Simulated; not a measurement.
## Ge: equation of state with r2SCAN

Ge:

```xyz
2
Lattice="1.4881 -2.5947 0.0000 1.4881 2.5947 0.0000 0.0000 0.0000 4.7276" Properties=species:S:1:pos:R:3 pbc="T T T"
Ge    1.4881    0.8643    1.1819
Ge    1.4881   -0.8643    3.5457
```

This isn't the form of Ge at room conditions, which is diamond.

```json
{"Program": "unnamed code", "Task": "equation of state", "Functional": "r2SCAN", "Potentials or basis": "all-electron LAPW, scalar-relativistic", "Basis error allowed": "0.001 eV/atom", "k mesh": "10 × 10 × 6", "Occupations": "fermi-dirac, width 0.05 eV", "Spin": "no spin polarisation"}
```

The equilibrium volume is 18.77 Å³/atom. The bulk modulus at fixed shape and positions is 72 GPa and the pressure derivative of the bulk modulus is 4.0.

Energy against volume, from the lowest point:
| volume (Å³/atom) | energy (meV/atom) |
| --- | --- |
| 17.158 | 35.56 |
| 17.523 | 20.41 |
| 17.888 | 9.70 |
| 18.253 | 3.02 |
| 18.618 | 0.00 |
| 18.984 | 0.29 |
| 19.349 | 3.59 |

All runs of the series together: 2.6 min on 1 thread of Arm Neoverse V2 (shared host).

Caveat: the cell was scaled at fixed shape and fractional positions, which overstates the stiffness of a crystal with free parameters, most of all of layers and chains.
